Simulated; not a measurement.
## La3Al: Eu on a La site

All numbers are calculated (PBEsol, collinear spin, no spin-orbit coupling; PAW set soft_2, 420 eV, k-mesh 3×3×3), not measured.

The relaxed host crystal (no gap at this level of theory):

```xyz
8
Lattice="7.0769 0.0000 0.0000 -3.5384 6.1287 0.0000 0.0000 0.0000 5.3729" Properties=species:S:1:pos:R:3 pbc="T T T"
Al    3.5384    2.0429    4.0297
Al    0.0000    4.0858    1.3432
La    0.0000    2.2202    4.0297
La    1.6157    5.0186    4.0297
La   -1.6157    5.0186    4.0297
La    3.5384    3.9085    1.3432
La    1.9228    1.1101    1.3432
La    5.1541    1.1101    1.3432
```

Supercell of 24 atoms, rows of the matrix [[1,1,-1],[0,-1,-1],[-1,0,-1]] times the cell vectors; Eu on a La site at (0.181, 0.362, 0.750) in fractions of the cell above. Atoms are relaxed at the host's cell, from a start shaken by 0.03 Å near the defect.

Distances from the Eu atom (Å), by shell of the perfect crystal:

| shell | perfect crystal | relaxed, charge 0 |
| --- | --- | --- |
| 2 La | 3.23 | 3.28 |
| 2 Al | 3.27 | 3.29 |
| 4 La | 3.49 | 3.50 (3.47 to 3.53) |
| 2 Al | 3.54 | 3.54 (3.52 to 3.56) |

```csv
charge,moment of the cell (μB),moment on Eu (μB),4f electrons on Eu,gap of the cell on the mesh (eV)
0,7.16,6.80,6.8,0.00
```

The moment on Eu matches Eu2+ (4f7) at charge 0.

Formation energy of the neutral defect: 0.06 eV, taking atoms from and to the elements' standard states (no corrections for gases), so it belongs to those chemical potentials alone.

Caveats: 4f shell without a U, which puts 4f levels too near the Fermi level; open f or d shells may hold a state above the lowest; small supercell, so energies and levels can be off by tenths of an eV; one random start near the defect, so other minima are possible.

Wall time of the runs, where recorded: PBEsol single point (24 atoms), 6.8 s; PBEsol cell relaxation (8 atoms), 24 s; PBEsol relaxation (24 atoms), 5.7 min. They ran on 8 threads of Arm Neoverse V2. Launch command: `dft run input.yaml --threads 8 --pin off --max-ram 14336MiB --backend cpu --events-out ev --progress --plain --runs-dir out`. Each time covers all that its run computed. The machines were shared, so the times are rough. The program was a development build.
